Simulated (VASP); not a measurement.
**HfS2: core levels with PBE**

Crystal: HfS2.

```
Hf S
1.0
     3.63966    0.00000    0.00000
    -1.81983    3.15204    0.00000
     0.00000    0.00000    6.05556
Hf S
1 2
Direct
  0.00000 0.00000 0.00000
  0.33333 0.66667 0.23605
  0.66667 0.33333 0.76395
```

The cell is a database's computed one.

- Program: VASP 6.6.1
- Task: core levels
- Functional: PBE
- Potentials or basis: VASP PAW PBE potentials, release 64 (Hf_pv, S)
- Cutoff: 520 eV
- k mesh: 8 × 8 × 5
- Occupations: gaussian, width 0.02 eV
- Spin: no spin polarisation
- Further INCAR settings: ALGO = Normal; EDIFF = 1e-06

```yaml
Pressure: 1.3 GPa
Largest_force: 0.149 eV/Å
Band_gap_on_the_k_mesh: 1.22 eV, indirect (least direct gap 1.93 eV)
```

Forces on the atoms (eV/Å):
```
Hf   0.000  0.000  0.000
S    0.000  0.000  0.149
S    0.000  0.000 -0.149
```

Stress tensor (GPa, compression positive):
```
0.98 0.00 0.00
0.00 0.98 0.00
0.00 0.00 1.95
```

Levels at points of the mesh, in eV from the valence-band top:
| k point | band 8 | band 9 | band 10 | band 11 | band 12 | band 13 | band 14 | band 15 |
| --- | --- | --- | --- | --- | --- | --- | --- | --- |
| (0.00, 0.00, 0.00) | -2.73 | -0.06 | -0.03 | -0.03 | 2.04 | 2.04 | 2.72 | 5.55 |
| (0.50, 0.00, 0.00) | -2.42 | -2.37 | -1.74 | -1.22 | 1.34 | 4.08 | 4.09 | 6.43 |

Core levels (eV, on the scale of the bands):
| atom | levels |
| --- | --- |
| 1 Hf | 1s -65253.3, 2s -11151.9, 2p -9789.1, 3s -2535.2, 3p -2128.3, 3d -1647.4, 4s -504.7, 4p -371.2, 4d -198.9, 4f -9.2, 5s -59.2 |
| 2 S | 1s -2395.3, 2s -201.5, 2p -146.2 |
| 3 S | 1s -2395.3, 2s -201.5, 2p -146.2 |

Wall time 19 s on 1 thread of Intel(R) Xeon(R) 6975P-C (Granite Rapids), with other jobs on the host, peak memory 0.2 GiB.

The gap isn't set beside the measured one, since this odd mesh misses points on the zone boundary.

Caveat: spin-orbit coupling is left out, which moves the levels of the heavy elements; an odd mesh through Γ misses points on the zone boundary, where band edges often lie; this functional lacks dispersion, which binds the layers, so the pressure and a relaxed spacing across them are unreliable.
